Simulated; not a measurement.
Starting structure of a cell relaxation (symmetry kept):

```cif
data_structure
_symmetry_space_group_name_H-M 'I4/mcm'
_symmetry_Int_Tables_number 140
_cell_length_a 6.4770
_cell_length_b 6.4770
_cell_length_c 5.2410
_cell_angle_alpha 90.000
_cell_angle_beta 90.000
_cell_angle_gamma 90.000
_cell_volume 219.87
loop_
_atom_site_label
_atom_site_type_symbol
_atom_site_symmetry_multiplicity
_atom_site_Wyckoff_symbol
_atom_site_fract_x
_atom_site_fract_y
_atom_site_fract_z
_atom_site_occupancy
Zr1 Zr 8 h 0.16290 0.66290 0.00000 1
Ni1 Ni 4 a 0.00000 0.00000 0.25000 1
```

Computed with an electronic-structure code, DFT PBEsol, scalar-relativistic, plane waves, PAW.

Plane waves to 420 eV, a k mesh through Γ of 10×10×10 on the computed 6-atom cell and Gaussian smearing (0.10 eV); no spin polarisation.

Question: What does it relax to?

Answer: The volume goes down by 0.64 Å³/atom to 17.69 Å³/atom, and the energy falls by 9.1 meV/atom. Final structure:
```
Zr Ni
1.0
    -3.21064    3.21064    2.57373
     3.21064   -3.21064    2.57373
     3.21064    3.21064   -2.57373
Zr Ni
4 2
Cartesian
  4.2580 1.0474 0.0000
  2.1633 1.0474 2.5737
  -1.0474 2.1633 2.5737
  1.0474 2.1633 0.0000
  0.0000 0.0000 3.8606
  0.0000 0.0000 1.2869
```

Spin polarisation was left out, and a magnetic state may lie lower.

A run of the PBEsol cell relaxation behind this (6 atoms in its input) took 6.9 min of wall time on one thread of Arm Neoverse N1, with a peak memory of 0.68 GiB. Launch command: `dft run input.yaml --threads 1 --pin off --max-ram 2560MiB --backend cpu --events-out ev --progress --plain --runs-dir out`. The host was shared with other jobs. The program was a development build.
